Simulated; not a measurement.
# Calculated Na-23 nuclear quadrupole resonance for Na2CO3

Cell: a computed structure from the Materials Project (it need not be an observed phase), taken as it stands.

```cif
data_Na2CO3
_symmetry_space_group_name_H-M 'P6_3/mmc'
_symmetry_Int_Tables_number 194
_cell_length_a 5.2106
_cell_length_b 5.2106
_cell_length_c 6.0727
_cell_angle_alpha 90.000
_cell_angle_beta 90.000
_cell_angle_gamma 120.000
loop_
_atom_site_label
_atom_site_type_symbol
_atom_site_symmetry_multiplicity
_atom_site_Wyckoff_symbol
_atom_site_fract_x
_atom_site_fract_y
_atom_site_fract_z
Na1 Na 2 c 0.3333 0.6667 0.2500
Na3 Na 2 a 0.0000 0.0000 0.5000
C C 2 d 0.6667 0.3333 0.2500
O O 6 h 0.8096 0.6193 0.2500
```

One atom of each set is listed.

All values are calculated (DFT, r2SCAN, plane waves and PAW, scalar-relativistic, 500 eV cutoff, Γ-centred 5×5×4 k-points, Fermi–Dirac smearing 0.02 eV), not measured.

Na-23: I = 3/2, Q = 104.0 mb (year-2017 value). Static lattice, zero field.

Sites with a gradient: Na1 (2 atoms; 6 O at 2.61 Å); Na3 (2 atoms; 6 O at 2.29 Å).

(1) The simulated spectrum has lines at 0.504, 2.56 MHz. Sort them into the sets that belong together, and say which site each set most likely comes from.

## Answers

(1) For I = 3/2 there is one line, ν = (|C_Q|/2)(1 + η²/3)^½. Na1: 2.56 MHz (|C_Q| = 5.13 MHz, η = 0.00). Na3: 0.504 MHz (|C_Q| = 1.01 MHz, η = 0.00).

The sites follow from the calculation. An axis of threefold or higher order runs through Na3 and Na1, so V_zz lies along it and η is zero. Like point charges on the first shell alone (each adding as 1/d³) would give the same order.

The largest force is 0.3 eV/Å, so the atoms aren't at the calculated equilibrium and relaxing them would move these values.

The run behind this (12 atoms in its input) took 10 s of wall time on one thread of Intel Xeon 6975P-C (Granite Rapids). Launch command: `dft run input.yaml --threads 1 --pin off --max-ram 2560MiB --backend cpu --events-out ev --progress --plain --runs-dir out`. The host was shared, and the program was a development build.
